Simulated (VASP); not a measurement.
# LiHF2 (R-3m) in VASP: a series of runs

One crystal, LiHF2, is run at these levels: PBE, HSE03, rev-vdW-DF2, PBEsol; tasks: single point, relaxation of cell and atoms.

Program: VASP 6.6.1. These are calculated values, not measurements. Logs are shortened: lines on timing, memory, paths and dates and some standing lists are left out, and cuts for length are marked.

## (1) The crystal as given

It takes space group R-3m (No. 166, trigonal). Conventional cell: a = 2.934 Å, b = 2.934 Å, c = 13.100 Å, α = 90.00°, β = 90.00°, γ = 120.00°. F (site symmetry 3m) is surrounded by 1 H at 1.14 Å. Li (site symmetry -3m) is surrounded by 6 F at 1.99 Å. H (site symmetry -3m) has 2 F at 1.14 Å as nearest neighbours.

The cell comes from a database or a generator and needn't be the stable form of this composition.

## (2) Single point, PBE

INCAR reads:

```
SYSTEM = LiHF2
  PREC = Accurate
  ENCUT = 520
  EDIFF = 1E-6
  ISMEAR = 0
  SIGMA = 0.05
  LREAL = .FALSE.
  LASPH = .TRUE.
  NELM = 60
  ALGO = Normal
  ISIF = 2
  LWAVE = .FALSE.
  LCHARG = .FALSE.
  GGA = PE
  NBANDS = 17
```

KPOINTS reads:

```
Automatic mesh
0
G
  11 11 11
  0 0 0
```

POSCAR reads:

```
LiHF2
4.6837
    0.313210407883      0.180832113308      0.932316058693
   -0.313210407883      0.180832113308      0.932316058693
    0.000000000000     -0.361664226616      0.932316058693
F Li H
2 1 1
Direct
    0.5866981200      0.5866981200      0.5866981200
    0.4133018800      0.4133018800      0.4133018800
    0.0000000000      0.0000000000      0.0000000000
    0.5000000000      0.5000000000      0.5000000000
```

Potentials or basis: VASP PAW PBE potentials, release 54 (F, Li_sv, H).

Launch:

```
> cat potpaw_PBE.54/F/POTCAR potpaw_PBE.54/Li_sv/POTCAR potpaw_PBE.54/H/POTCAR > POTCAR
> mpirun -np 1 vasp_std > vasp.out
```

OUTCAR:

```text
SYSTEM = LiHF2
   PREC = Accurate
   ENCUT = 520
   EDIFF = 1E-6
   ISMEAR = 0
   LREAL = .FALSE.
   LASPH = .TRUE.
   NELM = 60
   ISIF = 2
   GGA = PE

 ion  position               nearest neighbor table
   1  0.587  0.587  0.587-   4 1.14   3 1.99   3 1.99   3 1.99
   2  0.413  0.413  0.413-   4 1.14   3 1.99   3 1.99   3 1.99
   3  0.000  0.000  0.000-   1 1.99   1 1.99   2 1.99   2 1.99   1 1.99   2 1.99
   4  0.500  0.500  0.500-   1 1.14   2 1.14

  LATTYP: Found a trigonal (rhomboedric) cell.
 ALAT       =     4.6837333621
 COS(alpha) =     0.8038012758

  Lattice vectors:

 A1 = (   1.4669835874,   0.8469633691,   4.3666887241)
 A2 = (  -1.4669835874,   0.8469633691,   4.3666887241)
 A3 = (   0.0000000000,  -1.6939267382,   4.3666887241)

Analysis of symmetry for initial positions (statically):
=====================================================================
 Subroutine PRICEL returns:
 Original cell was already a primitive cell.

 Routine SETGRP: Setting up the symmetry group for a
 trigonal (rhombohedral) supercell.

 Subroutine GETGRP returns: Found 12 space group operations
 (whereof 12 operations were pure point group operations)
 out of a pool of 12 trial point group operations.

The static configuration has the point symmetry D_3d.

Analysis of symmetry for dynamics (positions and initial velocities):
=====================================================================
 Subroutine PRICEL returns:
 Original cell was already a primitive cell.

 Routine SETGRP: Setting up the symmetry group for a
 trigonal (rhombohedral) supercell.

 Subroutine GETGRP returns: Found 12 space group operations
 (whereof 12 operations were pure point group operations)
 out of a pool of 12 trial point group operations.

The dynamic configuration has the point symmetry D_3d.

 Subroutine INISYM returns: Found 12 space group operations
 (whereof 12 operations are pure point group operations),
 and found     1 'primitive' translations

----------------------------------------------------------------------------------------

                                     Primitive cell

  volume of cell :      32.5532

  direct lattice vectors                    reciprocal lattice vectors
     1.466983587  0.846963369  4.366688724     0.340835442  0.196781434  0.076335492
    -1.466983587  0.846963369  4.366688724    -0.340835442  0.196781434  0.076335492
     0.000000000 -1.693926738  4.366688724     0.000000000 -0.393562869  0.076335492

  length of vectors
     4.683733362  4.683733362  4.683733362     0.400897542  0.400897542  0.400897542

  position of ions in fractional coordinates (direct lattice)
     0.586698120  0.586698120  0.586698120
     0.413301880  0.413301880  0.413301880
     0.000000000  0.000000000  0.000000000
     0.500000000  0.500000000  0.500000000

  ion indices of the primitive-cell ions
   primitive index   ion index
                 1           1
                 2           2
                 3           3
                 4           4

----------------------------------------------------------------------------------------

 KPOINTS: Automatic mesh

Automatic generation of k-mesh.
 Grid dimensions read from file:
 generate k-points for:   11   11   11

 Generating k-lattice:

  Cartesian coordinates                     Fractional coordinates (reciprocal lattice)
     0.030985040  0.017889221  0.006939590     0.090909091  0.000000000 -0.000000000
    -0.030985040  0.017889221  0.006939590     0.000000000  0.090909091 -0.000000000
     0.000000000 -0.035778443  0.006939590    -0.000000000 -0.000000000  0.090909091

  Length of vectors
     0.036445231  0.036445231  0.036445231

  Shift w.r.t. Gamma in fractional coordinates (k-lattice)
     0.000000000  0.000000000  0.000000000

 Subroutine IBZKPT returns following result:
 ===========================================

 Found    146 irreducible k-points:

 Following reciprocal coordinates:
            Coordinates               Weight
  0.000000  0.000000  0.000000      1.000000
  0.090909 -0.000000  0.000000      6.000000
  0.181818 -0.000000  0.000000      6.000000
  0.272727 -0.000000  0.000000      6.000000
  0.363636 -0.000000  0.000000      6.000000
  0.454545 -0.000000  0.000000      6.000000
[... 16 lines left out ...]
 -0.272727  0.181818  0.000000     12.000000
 -0.181818  0.181818  0.000000      6.000000
 [... further k-points ...]
   k-points           NKPTS =    146   k-points in BZ     NKDIM =    146   number of bands    NBANDS=     17
   number of dos      NEDOS =    301   number of ions     NIONS =      4
   total plane-waves  NPLWV =  46656
   dimension x,y,z NGX =    36 NGY =   36 NGZ =   36
   dimension x,y,z NGXF=    72 NGYF=   72 NGZF=   72
   ions per type =               2   1   1
   NGX,Y,Z   is equivalent  to a cutoff of  12.78, 12.78, 12.78 a.u.
   NGXF,Y,Z  is equivalent  to a cutoff of  25.56, 25.56, 25.56 a.u.
 SYSTEM =  LiHF2
   PREC   = accura    normal or accurate (medium, high low for compatibility)
   ISTART =      0    job   : 0-new  1-cont  2-samecut
   ICHARG =      2    charge: 1-file 2-atom 10-const
   ISPIN  =      1    spin polarized calculation?
   LNONCOLLINEAR =      F non collinear calculations
   LSORBIT =      F    spin-orbit coupling
   LASPH  =      T    aspherical Exc in radial PAW
   ENCUT  =  520.0 eV  38.22 Ry    6.18 a.u.   8.71  8.71  8.71*2*pi/ulx,y,z
   NELM   =     60;   NELMIN=  2; NELMDL= -5     # of ELM steps
   EDIFF  = 0.1E-05   stopping-criterion for ELM
   LREAL  =      F    real-space projection
   EDIFFG = 0.1E-04   stopping-criterion for IOM
   NSW    =      0    number of steps for IOM
   IBRION =     -1    ionic relax: 0-MD 1-quasi-New 2-CG
   NFREE  =      0    steps in history (QN), initial steepest desc. (CG)
   ISIF   =      2    stress and relaxation
   ISYM   =      2    0-nonsym 1-usesym 2-fastsym
   POTIM  = 0.5000    time-step for ionic-motion
   TEBEG  =    0.0;   TEEND  =   0.0 temperature during run
   PSTRESS=    0.0 pullay stress
   NELECT =      18.0000    total number of electrons
   NUPDOWN=      -1.0000    fix difference up-down
   EMIN   =  10.00;   EMAX   =-10.00  energy-range for DOS
   EFERMI =   0.00;   METHOD = LEGACY
   ISMEAR =     0;   SIGMA  =   0.05  broadening in eV -4-tet -1-fermi 0-gaus
   EFERMI_NEDOS =   21; number of points for ismear=-14 and -15
   IALGO  =     38    algorithm
   IMIX   =      4    mixing-type and parameters
     AMIX     =   0.40;   BMIX     =  1.00
     AMIX_MAG =   1.60;   BMIX_MAG =  1.00
  volume/ion in A,a.u.               =       8.14        54.92
  Fermi-wavevector in a.u.,A,eV,Ry     =   1.343697  2.539218 24.565598  1.805520
  Thomas-Fermi vector in A             =   2.471750
   LORBIT       =      0    0 simple, 1 ext, 2 COOP (PROOUT), +10 PAW based schemes
   GGA     = PE    functional components
   LHFCALC =     F    Hartree Fock is set to
   AEXX    =    0.0000 exact exchange contribution
   IVDW    =     0    specifies the selected vdW correction
   LEPSILON=     F    determine dielectric tensor
   LRPA    =     F    only Hartree local field effects (RPA)
 non-spin polarized calculation
 Gauss-broadening in eV      SIGMA  =   0.05
  energy-cutoff  :      520.00
  volume of cell :       32.55
 maximum number of plane-waves:       904
   NGX = 17   NGY = 17   NGZ = 17

 number of electron      17.9999999 magnetization

 Free energy of the ion-electron system (eV)
  ---------------------------------------------------
  ext. energy  EPLUGINS =         0.00000000
  ---------------------------------------------------
  free energy    TOTEN  =       -18.18703711 eV

  energy without entropy =      -18.18703711  energy(sigma->0) =      -18.18703711

 E-fermi :  -2.3008     XC(G=0):  -9.2373

 val. band max:       -2.6154327067   @ k =   0.4545   0.4545   0.3636
 cond. band min:       5.8203224041   @ k =   0.0000   0.0000   0.0000
 fundamental gap:      8.4357551108
 Fermi energy:        -2.3007601779

 k-point     1 :       0.0000    0.0000    0.0000
  band No.  band energies     occupation
      1     -43.1176      2.00000
      2     -23.7541      2.00000
      3     -22.2752      2.00000
      4      -8.3929      2.00000
      5      -3.0178      2.00000
      6      -3.0178      2.00000
[... 9 lines left out ...]
     16      21.5718      0.00000
     17      21.5718      0.00000

 k-point     2 :       0.0909   -0.0000    0.0000
  band No.  band energies     occupation
      1     -43.1152      2.00000
      2     -23.7297      2.00000
      3     -22.2634      2.00000
      4      -8.3529      2.00000
      5      -3.2471      2.00000
      6      -3.0498      2.00000
[... 9 lines left out ...]
     16      19.7017      0.00000
     17      21.5845      0.00000

 k-point     3 :       0.1818   -0.0000    0.0000
  band No.  band energies     occupation
      1     -43.1087      2.00000
      2     -23.6616      2.00000
      3     -22.2314      2.00000
      4      -8.2442      2.00000
      5      -3.7676      2.00000
      6      -3.2512      2.00000
[... 9 lines left out ...]
     16      17.8527      0.00000
     17      21.5396      0.00000

 k-point     4 :       0.2727   -0.0000    0.0000
  band No.  band energies     occupation
      1     -43.1002      2.00000
      2     -23.5693      2.00000
      3     -22.1907      2.00000
      4      -8.1013      2.00000
      5      -4.3492      2.00000
      6      -3.6096      2.00000
[... 9 lines left out ...]
     16      17.5884      0.00000
     17      21.3727      0.00000
[... 343 lines left out ...]
      1     -43.0856      2.00000
      2     -23.3865      2.00000
      3     -22.1439      2.00000
      4      -7.8027      2.00000
      5      -4.8849      2.00000
      6      -4.1758      2.00000
[... 9 lines left out ...]
     16      17.2195      0.00000
     17      20.0305      0.00000

 k-point    23 :      -0.2727    0.1818    0.0000
  band No.  band energies     occupation
      1     -43.0895      2.00000
      2     -23.4461      2.00000
      3     -22.1433      2.00000
      4      -7.9175      2.00000
      5      -4.6334      2.00000
      6      -4.2087      2.00000
[... 9 lines left out ...]
     16      16.9815      0.00000
     17      21.3718      0.00000

 k-point    24 :      -0.1818    0.1818    0.0000
  band No.  band energies     occupation
      1     -43.0961      2.00000
      2     -23.5291      2.00000
      3     -22.1629      2.00000
      4      -8.0571      2.00000
      5      -4.2974      2.00000
      6      -4.0442      2.00000
[... 9 lines left out ...]
     16      16.9673      0.00000
     17      22.2876      0.00000

 [... further k-points ...]
[... 5 lines left out ...]
  --------------------------------------------------------------------------------------
  -------------------------------------------------------------------------------------
  Total        0.7642753      0.7642753      1.1770501      0.0000000      0.0000000      0.0000000
  in kB       37.6155161     37.6155161     57.9311530      0.0000000      0.0000000      0.0000000
  external PRESSURE =      44.3873951 kB  Pullay stress =       0.0000000 kB

 VOLUME and BASIS-vectors are now :
 -----------------------------------------------------------------------------
  energy-cutoff  :      520.00
  volume of cell :       32.55
      direct lattice vectors                 reciprocal lattice vectors
     1.466983587  0.846963369  4.366688724     0.340835442  0.196781434  0.076335492
    -1.466983587  0.846963369  4.366688724    -0.340835442  0.196781434  0.076335492
     0.000000000 -1.693926738  4.366688724     0.000000000 -0.393562869  0.076335492

 POSITION                                       TOTAL-FORCE (eV/Angst)
 -----------------------------------------------------------------------------------
      0.00000      0.00000      7.68578         0.000000     -0.000000      0.117817
      0.00000      0.00000      5.41428         0.000000      0.000000     -0.117817
      0.00000      0.00000      0.00000         0.000000      0.000000      0.000000
      0.00000      0.00000      6.55003         0.000000      0.000000     -0.000000
 -----------------------------------------------------------------------------------
    total drift:                                0.000000     -0.000000      0.000000

  FREE ENERGIE OF THE ION-ELECTRON SYSTEM (eV)
  ---------------------------------------------------
  free  energy   TOTEN  =       -18.1870371148 eV

  energy  without entropy=      -18.1870371148  energy(sigma->0) =      -18.18703711
```

Wall time 45 s (1 thread of Intel Xeon 6975P-C (Granite Rapids), shared host); peak memory 0.23 GiB.

What came out:

- Free energy: -18.1870 eV
- Largest force: 0.118 eV/Å
- Band gap on the k mesh: 8.44 eV, indirect (least direct gap 8.64 eV)

Forces in eV/Å, atoms in the order of the input:
```
F    0.000  0.000  0.118
F    0.000  0.000 -0.118
Li   0.000  0.000  0.000
H    0.000  0.000  0.000
```

Caveat: the cutoff is under 1.25 times the usual one of these potentials, so pressure, stress and relaxed cells hold a basis-set (Pulay) error; an odd mesh through Γ misses points on the zone boundary, where band edges often lie.

## (3) Single point, PBE

run.py reads:

```python
from ase.calculators.vasp import Vasp
from ase.dft.bandgap import bandgap
from ase.io import read

atoms = read('POSCAR')
calc = Vasp(
    directory='calc',
    xc='pbe',
    pp='PBE',
    setups='recommended',
    pp_version='54',
    prec='Accurate',
    encut=520,
    ediff=1e-06,
    ismear=0,
    sigma=0.05,
    lreal=False,
    lasph=True,
    nelm=100,
    algo='Normal',
    isif=2,
    lwave=False,
    lcharg=True,
    lelf=True,
    lvhar=True,
    kpts=[11, 11, 11],
    gamma=True,
)
atoms.calc = calc

print('energy (eV):', atoms.get_potential_energy())
print('free energy (eV):', atoms.get_potential_energy(force_consistent=True))
print('forces (eV/A):')
print(atoms.get_forces())
print('stress (eV/A^3, Voigt):', atoms.get_stress())
print('Fermi level (eV):', calc.get_fermi_level())
gap, top, bottom = bandgap(calc)
print('band gap (eV):', gap, 'from (spin, k, band)', top, 'to', bottom)
```

POSCAR reads:

```
LiHF2
1.0
    1.4669835874      0.8469633691      4.3666887241
   -1.4669835874      0.8469633691      4.3666887241
    0.0000000000     -1.6939267382      4.3666887241
F Li H
2 1 1
Direct
    0.5866981200      0.5866981200      0.5866981200
    0.4133018800      0.4133018800      0.4133018800
    0.0000000000      0.0000000000      0.0000000000
    0.5000000000      0.5000000000      0.5000000000
```

Potentials or basis: VASP PAW PBE potentials, release 54 (F, Li_sv, H).

Launch:

```
> python run.py
```

Wall time 39 s (1 thread of Intel Xeon 6975P-C (Granite Rapids), shared host); peak memory 0.22 GiB.

Results (log left out):

```
Free energy            : -18.1870 eV
Largest force          : 0.118 eV/Å
Band gap on the k mesh : 8.44 eV, indirect (least direct gap 8.64 eV)
```

Forces on the atoms (eV/Å):
```
F    0.000  0.000  0.118
F    0.000  0.000 -0.118
Li   0.000  0.000  0.000
H    0.000  0.000  0.000
```

Levels at points of the mesh, in eV from the valence-band top:
```tsv
k point	band 5	band 6	band 7	band 8	band 9	band 10	band 11	band 12	band 13
(0.00, 0.00, 0.00)	-0.40	-0.40	-0.28	-0.20	-0.20	8.44	13.21	17.26	18.57
```

Caveat: the cutoff is under 1.25 times the usual one of these potentials, so pressure, stress and relaxed cells hold a basis-set (Pulay) error; an odd mesh through Γ misses points on the zone boundary, where band edges often lie. Expect the measured gap to be larger: semilocal functionals such as PBE lack the derivative discontinuity.

## (4) Single point, HSE03

POSCAR reads:

```
LiHF2
4.6837
    0.313210407883      0.180832113308      0.932316058693
   -0.313210407883      0.180832113308      0.932316058693
    0.000000000000     -0.361664226616      0.932316058693
F Li H
2 1 1
Direct
    0.5866981200      0.5866981200      0.5866981200
    0.4133018800      0.4133018800      0.4133018800
    0.0000000000      0.0000000000      0.0000000000
    0.5000000000      0.5000000000      0.5000000000
```

INCAR.step1 reads:

```
ALGO     = Normal         # electronic algorithm
EDIFF    = 1E-5           # SCF threshold, eV
ENCUT    = 400            # plane-wave cutoff, eV
GGA      = PE             # functional
ISIF     = 2              # what is computed and relaxed
ISMEAR   = 0              # smearing method
LASPH    = True           # aspherical terms in the spheres
LCHARG   = False          # write CHGCAR
LREAL    = False          # projectors in reciprocal space
LWAVE    = True           # write WAVECAR
NBANDS   = 17             # bands
NELM     = 60             # most SCF steps
PREC     = Accurate       # precision mode
SIGMA    = 0.1            # smearing width, eV
```

INCAR.step2 reads:

```
ALGO     = Normal         # electronic algorithm
EDIFF    = 1E-7           # SCF threshold, eV
ENCUT    = 400            # plane-wave cutoff, eV
GGA      = PE             # functional
HFSCREEN = 0.3            # screening, 1/A
ISIF     = 2              # what is computed and relaxed
ISMEAR   = 0              # smearing method
ISTART   = 1            
LASPH    = True           # aspherical terms in the spheres
LCHARG   = False          # write CHGCAR
LHFCALC  = True           # exact exchange
LREAL    = False          # projectors in reciprocal space
LWAVE    = False          # write WAVECAR
NBANDS   = 17             # bands
NELM     = 60             # most SCF steps
PREC     = Accurate       # precision mode
PRECFOCK = Fast         
SIGMA    = 0.1            # smearing width, eV
```

KPOINTS reads:

```
k-points
0
Gamma
  6 6 6
```

Potentials or basis: VASP PAW PBE potentials, release 64 (F_s, Li_sv, H_s).

Launch:

```
> cat potpaw_PBE.64/F_s/POTCAR potpaw_PBE.64/Li_sv/POTCAR potpaw_PBE.64/H_s/POTCAR > POTCAR
> cp INCAR.step1 INCAR
> mpirun -np 1 vasp_std > vasp.out
> cp INCAR.step2 INCAR
> mpirun -np 1 vasp_std > vasp.out
```

Run time: 25 min. Hardware: 1 thread of Intel Xeon 6975P-C (Granite Rapids), shared host; peak memory 0.28 GiB.

The run converged, but a check on its numbers failed (symmetry, net force, bounds or a known fault of this set-up), so they aren't taken as properties of the crystal.

Caveat: the cutoff lies under the usual one of these potentials, so the numbers hold a large basis-set error; the PAW data sets were made with another functional, which shifts forces and pressure a little.

(Continued in part 2 of 2.)
